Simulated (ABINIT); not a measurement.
Here is an ABINIT 10.8.3 (patched build) calculation.

File run.abi:

```
# Datasets: one volume each
ndtset 7
getwfk -1
scalecart1 3*0.9795861087
scalecart2 3*0.9864848297
scalecart3 3*0.9932883884
scalecart4 3*1.0000000000
scalecart5 3*1.0066227096
scalecart6 3*1.0131594038
scalecart7 3*1.0196128224

# Pseudopotentials
pp_dirpath "./"
pseudos "Pd.GGA_PBE-JTH.xml"

# Structure
acell 3*1.0 Angstrom
rprim
     0.0000000000     1.9465000000     1.9465000000
     1.9465000000     0.0000000000     1.9465000000
     1.9465000000     1.9465000000     0.0000000000
ntypat 1
znucl 46
natom 1
typat 1
xred
     0.0000000000     0.0000000000     0.0000000000

# Plane-wave basis
ecut 23.0
pawecutdg 45.0

# k points
kptopt 1
ngkpt 12 12 12
nshiftk 1
shiftk 0.0 0.0 0.0

# Exchange and correlation
ixc -106131

# Bands and occupations
nband 13
occopt 3
tsmear 0.00183747

# SCF cycle
nstep 100
tolvrs 1.0e-9

# Output
iomode 3
prtwf 1
prtden 0
prteig 0
prtebands 0
```

Potentials or basis: JTH PAW PBE v2.0.

Run with:

```sh
$ abinit run.abi > log 2>&1
```

(1) What does it give for the equilibrium volume?

(2) What does it give for the bulk modulus?

Answers

(1) 16.28 Å³/atom (rough: see the caveat).

(2) 148 GPa (rough).

Caveat: pressures at fixed basis lie under the slope of the energies; the minimum lies near or beyond the end of the volumes run; the PAW data sets were made with another functional, which shifts forces and pressure a little.

The BLYP equation of state behind this took 2.1 min on one thread of Intel Xeon 6975P-C (Granite Rapids). The host was shared, so the time is rough.
